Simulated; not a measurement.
## ZrO₂

Method: r²SCAN, scalar-relativistic; no spin polarisation; PAW, 500 eV, Γ-centred 6×6×4 mesh, 0.05 eV Gaussian smearing; PAW files: the program's generated set soft_2.

```
CELL_PARAMETERS angstrom
3.60113 0.00000 0.00000
0.00000 3.60113 0.00000
0.00000 0.00000 5.22745
ATOMIC_POSITIONS crystal
Zr 0.00000 0.00000 0.00000
Zr 0.50000 0.50000 0.50000
O 0.00000 0.50000 0.19684
O 0.00000 0.50000 0.69684
O 0.50000 0.00000 0.30316
O 0.50000 0.00000 0.80316
```

The chain of runs began from a cell as deposited in COD, expanded in volume.

The cell is relaxed to zero pressure at this level.

The cell has space group P4_2/nmc (read at 0.01 Å). In it the stress is 0.04, 0.04, 0.04, 0.00, 0.00, 0.00 GPa and the largest force component 0.000 eV/Å. Each change below starts from this cell, without further relaxation. Stress is in GPa, positive in compression, in the order xx, yy, zz, yz, xz, xy; energies are counted from the cell above.

What happens when atom 3 (O) is moved by 0.05 Å along z?

The energy changes by 16.8 meV per cell, and the force on it along the shift is -0.671 eV/Å (−F/u = 13.42 eV/Å²). Stress: 0.49, -1.12, -0.91, 0.00, 0.00, 0.00. The gap on the mesh goes from 4.62 eV to 4.56 eV.
```tsv
atom	Fx (eV/Å)	Fy	Fz
Zr1	0.000	0.000	0.304
Zr2	0.000	0.000	-0.069
O3	0.000	0.000	-0.671
O4	0.000	0.000	0.431
O5	0.000	0.000	-0.065
O6	0.000	0.000	0.070
```
In a harmonic crystal the energy would rise by −½F·u = ½ × 13.42 × 0.05² eV = 16.8 meV, which matches.

A single strain component, atoms carried along, gave the stress 0.09, 0.05, 0.06, 0.00, 0.89, 0.00. Which component, and about how large?

An engineering strain of -1 % in xz; the energy changes by 1.9 meV per cell.

All atoms and the cell are disturbed at random:
```xyz
6
Lattice="3.6061 0.0254 0.0138 0.0254 3.6009 0.0078 0.0201 0.0114 5.1995" Properties=species:S:1:pos:R:3 pbc="T T T"
Zr   -0.0298    0.0425    0.0331
Zr    1.8320    1.8234    2.5883
O     0.0554    1.7632    1.0478
O     0.0502    1.8286    3.5669
O     1.7338    0.0015    1.5785
O     1.8558    0.0086    4.2166
```
Give the energy change, the stress and the forces.

164.3 meV per cell; stress 0.89, 2.72, 4.64, 1.48, 1.14, -2.41 GPa. The gap on the mesh goes from 4.62 eV to 4.55 eV.
| atom | Fx (eV/Å) | Fy | Fz |
| --- | --- | --- | --- |
| Zr1 | 0.681 | -0.779 | -0.758 |
| Zr2 | 0.083 | -0.186 | 0.563 |
| O3 | -0.654 | 0.969 | -0.385 |
| O4 | -0.214 | -0.266 | 0.784 |
| O5 | 0.770 | 0.076 | 0.055 |
| O6 | -0.665 | 0.186 | -0.259 |

Semilocal functionals underestimate band gaps, commonly by a third or more.

The response to the oxygen shift reflects the split Zr–O bonding of tetragonal zirconia. Moving O3 upward stretches its short bonds to Zr1, which lie in the yz plane, and compresses its long bonds to Zr2 in the xz plane. This explains why Zr1 is pulled after it with 0.304 eV/Å while Zr2 barely responds, and why the stress is compressive along x but tensile along y and z. The largest induced force, 0.431 eV/Å, falls on O4 in the same oxygen column, and it points along the shift. Moving the column as a unit should therefore meet a much weaker restoring force per atom than moving one oxygen alone, in keeping with the tetragonal distortion, in which neighbouring columns shift in opposite directions. The gap changes little because it separates O 2p from empty Zr 4d states, a division that small distortions leave intact. The positive curvature for this single displacement doesn't establish stability against the monoclinic phase, the known ground state at ambient pressure.

Run times: 4 timed runs behind this (r2SCAN single point; inputs of 6 atoms) needed 4.7 to 21 s of wall time each, on 4 threads of Arm Neoverse V1. Launch command: `dft run input.yaml --threads 4 --pin off --max-ram 7168MiB --backend cpu --events-out ev --progress --plain --runs-dir out`. The hosts were shared with other jobs. The program was a development build.
